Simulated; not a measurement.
# YNiC2: moment against volume

Aim: scale the cell of YNiC2 and follow its moments, with and without spin polarisation. Methods of the runs shown: LAPW. Companion runs by PAW are cited. Its runs: free moments (LAPW); volume scaled by 0.86 (LAPW); volume scaled by 0.86, no spin polarisation (LAPW); volume scaled by 0.96 (LAPW); volume scaled by 0.96, no spin polarisation (LAPW); volume scaled by 1.04 (LAPW); volume scaled by 1.04, no spin polarisation (LAPW).

Computed with an electronic-structure code (DFT, LDA, all-electron LAPW, scalar-relativistic, unless a step's input says otherwise).

1 further run of the same task is left out (set aside as unsound or not needed).

## (1) Starting point

Symmetry: Amm2, No. 38, orthorhombic system. Conventional cell: a = 3.611 Å, b = 4.486 Å, c = 5.982 Å, α = 90.00°, β = 90.00°, γ = 90.00°. Y (site symmetry mm2) has 8 C at 2.64 to 2.67 Å and 6 Ni at 2.95 Å as nearest neighbours. Around Ni (site symmetry mm2) lie 4 C at 1.93 to 1.98 Å. C (site symmetry m) is surrounded by 1 C at 1.37 Å and 2 Ni at 1.93 to 1.98 Å.

Coordinates:

```
CELL_PARAMETERS angstrom
3.61052 0.00000 0.00000
0.00000 2.24280 2.99123
0.00000 -2.24280 2.99123
ATOMIC_POSITIONS crystal
Y 0.00000 0.00314 0.00314
Ni 0.50000 0.61343 0.61343
C 0.50000 0.45584 0.15059
C 0.50000 0.15059 0.45584
```

Atoms are numbered in the order of the input: Y1, Ni2, C3, C4.

## (2) Free moments, LAPW

The input, input.yaml:

```yaml
crystal:
  lattice:
    - [3.61051776, 0.0, 0.0]
    - [0.0, 2.24279581, 2.99123466]
    - [0.0, -2.24279581, 2.99123466]
  atoms:
    - { symbol: "Y", position: [0.0, 0.00313647, 0.00313647], spin: 0.6 }
    - { symbol: Ni, position: [0.5, 0.61343209, 0.61343209], spin: 1.5 }
    - { symbol: C, position: [0.5, 0.45584038, 0.15059106] }
    - { symbol: C, position: [0.5, 0.15059106, 0.45584038] }
magnetization:
  spin_polarized: true
kpoints:
  mp_grid: { grid: [9, 9, 9] }
scf:
  occupations: { method: fermi_dirac, width: 0.1 }
  lower_state_search: "off"
hamiltonian:
  xc: lda
  pseudopotentials: { kind: all_electron, lapw: { basis_error: 0.001 } }
output:
  forces: true
  stress: true
  eigenvalues: false
  populations: true
```

Started as:

```bash
$ dft run input.yaml --threads 2 --pin off --max-ram 6144MiB --backend cpu --events-out ev --progress --plain --runs-dir out
```

Log, cut to the lines that bear on the results:

```text
settings of this run that can trade accuracy for cost: output.eigenvalues: false. Do not mix this run's numbers with those of runs without the same settings; the input reference describes each key
Y: projections on atomic orbitals take those of the free atom 1s2 2s2 2p6 3s2 3p6 3d10 4s2 4p6 4d1 5s2, of charge +0.00 (hamiltonian.pseudopotentials.projection_atoms)
Ni: projections on atomic orbitals take those of the free atom 1s2 2s2 2p6 3s2 3p6 3d8 4s2, of charge +0.00 (hamiltonian.pseudopotentials.projection_atoms)
C: projections on atomic orbitals take those of the free atom 1s2 2s2 2p2, of charge +0.00 (hamiltonian.pseudopotentials.projection_atoms)
LAPW: plane waves up to 12.236 Å⁻¹, error target 1.0e-3 eV per atom; small_component_spin mean_spin; C in spheres of 0.685 Å, 6 of its electrons in bands, Dirac shells []; Ni in spheres of 0.953 Å, 18 of its electrons in bands, Dirac shells []; Y in spheres of 0.953 Å, 29 of its electrons [...]
Pseudopotentials: kind: all_electron
Pseudopotential: Y, LAPW, valence charge 29, Koelling and Harmon's equation, gaussian nucleus
Pseudopotential: Ni, LAPW, valence charge 18, Koelling and Harmon's equation, gaussian nucleus
Pseudopotential: C, LAPW, valence charge 6, Koelling and Harmon's equation, gaussian nucleus
Functional definition: SPW92
[...]
Crystal: 4 atoms, lattice volume = 48.444 Å³
Basis set: ecut = 570.4287909429463 eV, 1473 PW (Γ), exchange–correlation at level 2
Bands: 37, of which v1, the nominal top of the filled ones, is band 30 counted from 1 (29 counted from 0)
[...]
WARN: the starting moments were not kept: the SCF closed with an absolute magnetisation of 7.2e-6 μB, where they sum to 2.1 μB in size (2 sites). That is at most 0.1 of that sum. Measured as dr2_m measures the in/out step, that magnetisation stands 2.9e-12 eV from none, at or under the [...]
SCF converged after 17 iterations
Magnetization: 0.0000 μB (29.5000 up, 29.5000 down)
Absolute magnetization: 0.0000 μB (∫|ρ↑−ρ↓|)
Spin contamination: 0.0000 ħ² per cell (⟨S²⟩ above its minimum at these occupations)
Per-site moments (μB) at R_I (Å): [(5.569450820530619e-7, 0.952868283412706), (-7.287354168994398e-7, 0.952868283412706), (-4.336852699182714e-8, 0.684611885699837), (-4.336852699182714e-8, 0.684611885699837)]
Free energy (F): -135392.556191 eV
[...]
E sigma→0 (E₀):  -135392.534955 eV
Entropy (-TS):   -0.042472 eV (-10.618 meV/atom)
Fermi energy:    14.740647 eV
[...]
--- Forces (eV/Å), atoms counted from 1 ---
  atom   1  Y      0.00000000     0.00000000    -0.01327079
  atom   2  Ni     0.00000000     0.00000000     0.07981784
  atom   3  C      0.00000000    -0.10688112    -0.03327264
  atom   4  C      0.00000000     0.10688112    -0.03327264
[...]
--- Stress (GPa, compression-positive) ---
       -7.099418       0.000000       0.000000
        0.000000      -8.678793       0.000000
        0.000000       0.000000      -9.095939
  P = ⅓ Tr σ = -8.2914 GPa (-82.914 kbar)
--- Löwdin populations: 4 sites ---
  site symbol       q [e]    m [muB]
     0      Y     38.4819     0.0000
     1     Ni     27.2142    -0.0000
     2      C      6.5505     0.0000
     3      C      6.5505     0.0000
  spilling = 0.002567 (of n_electrons = 79.000000)
settings of this run that can trade accuracy for cost: output.eigenvalues: false. Do not mix this run's numbers with those of runs without the same settings; the input reference describes each key
```

Wall time 5.8 min (2 threads of Arm Neoverse V2, shared host); peak memory 1.5 GiB.

Read from it: total moment 0.00 μB; site moments Y1 0.00, Ni2 0.00, C3 0.00, C4 0.00 μB; pressure -8.29 GPa.

## (3) Volume scaled by 0.86, LAPW

input.yaml: that of step 2 with these lines changed.

```diff
@@ -2,5 +2,5 @@
   lattice:
-    - [3.61051776, 0.0, 0.0]
-    - [0.0, 2.24279581, 2.99123466]
-    - [0.0, -2.24279581, 2.99123466]
+    - [3.4334888076, 0.0, 0.0]
+    - [0.0, 2.1328282599, 2.8445700613]
+    - [0.0, -2.1328282599, 2.8445700613]
   atoms:
```

Started as:

```bash
$ dft run input.yaml --threads 2 --pin off --max-ram 6144MiB --backend cpu --events-out ev --progress --plain --runs-dir out
```

Log, cut to the lines that bear on the results:

```text
settings of this run that can trade accuracy for cost: output.eigenvalues: false. Do not mix this run's numbers with those of runs without the same settings; the input reference describes each key
Y: projections on atomic orbitals take those of the free atom 1s2 2s2 2p6 3s2 3p6 3d10 4s2 4p6 4d1 5s2, of charge +0.00 (hamiltonian.pseudopotentials.projection_atoms)
Ni: projections on atomic orbitals take those of the free atom 1s2 2s2 2p6 3s2 3p6 3d8 4s2, of charge +0.00 (hamiltonian.pseudopotentials.projection_atoms)
C: projections on atomic orbitals take those of the free atom 1s2 2s2 2p2, of charge +0.00 (hamiltonian.pseudopotentials.projection_atoms)
LAPW: plane waves up to 12.867 Å⁻¹, error target 1.0e-3 eV per atom; small_component_spin mean_spin; C in spheres of 0.651 Å, 6 of its electrons in bands, Dirac shells []; Ni in spheres of 0.910 Å, 24 of its electrons in bands, Dirac shells []; Y in spheres of 0.910 Å, 29 of its electrons [...]
[... 1 set-up line as earlier in the session ...]
[...]
WARN: the starting moments were not kept: the SCF closed with an absolute magnetisation of 2.4e-6 μB, where they sum to 2.1 μB in size (2 sites). That is at most 0.1 of that sum. Measured as dr2_m measures the in/out step, that magnetisation stands 3.8e-13 eV from none, at or under the [...]
Free energy (F): -135392.232331 eV
[...]
E sigma→0 (E₀):  -135392.212471 eV
Entropy (-TS):   -0.039719 eV (-9.930 meV/atom)
Fermi energy:    17.525356 eV
[...]
--- Forces (eV/Å), atoms counted from 1 ---
  atom   1  Y      0.00000000    -0.00000000    -0.10017776
  atom   2  Ni     0.00000000     0.00000000     0.15116875
  atom   3  C      0.00000000     2.36382420    -0.02549563
  atom   4  C      0.00000000    -2.36382420    -0.02549563
[...]
--- Stress (GPa, compression-positive) ---
       15.837151       0.000000      -0.000000
        0.000000      40.706498       0.000000
       -0.000000       0.000000      27.958466
  P = ⅓ Tr σ = 28.1674 GPa (281.674 kbar)
--- Löwdin populations: 4 sites ---
  site symbol       q [e]    m [muB]
     0      Y     38.6121     0.0000
     1     Ni     27.1627     0.0000
     2      C      6.5188     0.0000
     3      C      6.5188     0.0000
  spilling = 0.002373 (of n_electrons = 79.000000)
settings of this run that can trade accuracy for cost: output.eigenvalues: false. Do not mix this run's numbers with those of runs without the same settings; the input reference describes each key
```

Wall time 5.9 min (2 threads of Arm Neoverse V2, shared host); peak memory 1.6 GiB.

Read from it: total moment 0.00 μB; site moments Y1 0.00, Ni2 0.00, C3 0.00, C4 0.00 μB; pressure 28.17 GPa.

## (4) Volume scaled by 0.86, no spin polarisation, LAPW

The input, input.yaml:

```yaml
crystal:
  lattice:
    - [3.4334888076, 0.0, 0.0]
    - [0.0, 2.1328282599, 2.8445700613]
    - [0.0, -2.1328282599, 2.8445700613]
  atoms:
    - { symbol: "Y", position: [0.0, 0.00313647, 0.00313647] }
    - { symbol: Ni, position: [0.5, 0.61343209, 0.61343209] }
    - { symbol: C, position: [0.5, 0.45584038, 0.15059106] }
    - { symbol: C, position: [0.5, 0.15059106, 0.45584038] }
kpoints:
  mp_grid: { grid: [9, 9, 9] }
scf:
  occupations: { method: fermi_dirac, width: 0.1 }
  lower_state_search: "off"
hamiltonian:
  xc: lda
  pseudopotentials: { kind: all_electron, lapw: { basis_error: 0.001 } }
output:
  forces: true
  stress: true
  eigenvalues: false
```

Started as:

```bash
$ dft run input.yaml --threads 2 --pin off --max-ram 6144MiB --backend cpu --events-out ev --progress --plain --runs-dir out
```

Log, cut to the lines that bear on the results:

```text
settings of this run that can trade accuracy for cost: output.eigenvalues: false. Do not mix this run's numbers with those of runs without the same settings; the input reference describes each key
LAPW: plane waves up to 12.867 Å⁻¹, error target 1.0e-3 eV per atom; small_component_spin mean_spin; C in spheres of 0.651 Å, 6 of its electrons in bands, Dirac shells []; Ni in spheres of 0.910 Å, 24 of its electrons in bands, Dirac shells []; Y in spheres of 0.910 Å, 29 of its electrons [...]
[... 2 set-up lines as earlier in the session ...]
Pseudopotential: Ni, LAPW, valence charge 24, Koelling and Harmon's equation, gaussian nucleus
[... 2 set-up lines as earlier in the session ...]
[...]
Crystal: 4 atoms, lattice volume = 41.662 Å³
[...]
SCF iter  12: F=-135392.232331 eV  HF=-135392.232331 eV  |F-HF|=2.27e-8  |Δ(HF+E_count)|=   3.93e-8  Δρ=5.59e-6  dr2=1.39e-8  ethr=1.94e-10  ⟨swp⟩=2.3  Hψ=13414  notcnv=0
[...]
SCF converged after 12 iterations
Free energy (F): -135392.232331 eV
[...]
E sigma→0 (E₀):  -135392.212471 eV
Entropy (-TS):   -0.039719 eV (-9.930 meV/atom)
Fermi energy:    17.525324 eV
[...]
--- Forces (eV/Å), atoms counted from 1 ---
  atom   1  Y      0.00000000    -0.00000000    -0.10017306
  atom   2  Ni     0.00000000     0.00000000     0.15117194
  atom   3  C      0.00000000     2.36369953    -0.02551943
  atom   4  C      0.00000000    -2.36369953    -0.02551943
[...]
--- Stress (GPa, compression-positive) ---
       15.837346       0.000000      -0.000000
        0.000000      40.706589       0.000000
       -0.000000       0.000000      27.959297
  P = ⅓ Tr σ = 28.1677 GPa (281.677 kbar)
settings of this run that can trade accuracy for cost: output.eigenvalues: false. Do not mix this run's numbers with those of runs without the same settings; the input reference describes each key
```

It took 2.2 min on 2 threads of Arm Neoverse V2, shared host; peak memory 1.1 GiB.

In short: pressure 28.17 GPa.

(Part 1 of 2 ends here.)
